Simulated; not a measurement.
## What moves the pressure of CdTe?

```yaml
crystal:
  lattice:
    - [0.00000, 3.20500, 3.20500]
    - [3.20500, 0.00000, 3.20500]
    - [3.20500, 3.20500, 0.00000]
  atoms:
    - { symbol: Cd, position: [0.00000, 0.00000, 0.00000] }
    - { symbol: Te, position: [0.75000, 0.75000, 0.75000] }
```

Atom numbers follow the list: Cd1, Te2.

The cell is COD entry 1010539, as deposited and not checked against the literature; nothing was relaxed. It differs from other determinations.

These are results of an electronic-structure code, DFT, PBE, all-electron LAPW, scalar-relativistic, not measurements.

Settings: a Γ-centred 9×9×9 k mesh, Fermi–Dirac smearing of 0.08 eV, basis error target 1 meV/atom, no spin polarisation.

Spin–orbit coupling is off unless a change turns it on.

In this reference run the pressure is 4.3 GPa (positive in compression). Each change below is made alone, on the same k mesh, with fractional coordinates held unless an atom is moved; x, y and z are the Cartesian axes.

**Question.** Order the changes by the shift of the pressure, most negative first.
A. x and y strained by -2 %, z held
B. z strained by -2 % at fixed volume
C. volume scaled by 0.98
D. volume scaled by 1.02
E. atom 1 (Cd) moved by (0.0000, 0.0000, 0.2000) Å

**Answer.** D (-1.0 GPa), B (0.0 GPa), E (+0.7 GPa), C (+1.1 GPa), A (+2.4 GPa).

Timing: 6 timed runs behind this (inputs of 2 atoms) needed 18 to 74 s of wall time each (median 34 s), on one thread of Arm Neoverse V2. Launch command: `dft run input.yaml --threads 1 --pin off --max-ram 2048MiB --backend cpu --events-out ev --progress --plain --runs-dir out`. The hosts were shared, and the program was a development build.
